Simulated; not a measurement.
## All-electron card of MnV

```xyz
2
Lattice="2.9000 0.0000 0.0000 0.0000 2.9000 0.0000 0.0000 0.0000 2.9000" Properties=species:S:1:pos:R:3 pbc="T T T"
Mn    0.0000    0.0000    0.0000
V     1.4500    1.4500    1.4500
```

Atom numbers follow the list: Mn1, V2.

The cell comes from COD entry 1522977, which wasn't checked; take it as a given geometry.

Levels of theory: DFT, PBE, all-electron LAPW, scalar-relativistic; DFT, PBE, PAW with the program's default frozen-core files, scalar-relativistic.

For LAPW: a Γ-centred 11×11×11 k mesh, Fermi–Dirac smearing of 0.05 eV, basis error target 1 meV/atom, spin-polarised from start moments Mn1 4, V2 1.5 μB (the moments died away, and the run ended non-magnetic). PAW takes a cutoff of 420 eV at this cell. The runs share mesh, smearing and spin set-up. Values come from LAPW unless marked.

```
Pressure at this cell            : -68.4 kbar
Bader charges (from the PAW run) : Mn1 -0.70, V2 +0.70 e
Band gap                         : none: bands cross the Fermi level, a metal
Volume per atom                  : 12.19 Å³
```

Problem. Density of states at the Fermi level (0.2 eV bin): what does the calculation give?

Solution. 0.62 states/eV per cell.

Problem. Löwdin charges (with 0.31 e of the cell spilling out of the atomic basis, so their sizes and signs hang on that basis): what does the calculation give?

Solution. Mn1 0.14, V2 0.17 e.

Cost: of two timed runs behind this (inputs of 2 atoms), the shorter took 22 s of wall time and the longer 45 s, on one thread (processor not recorded). The program was a development build.
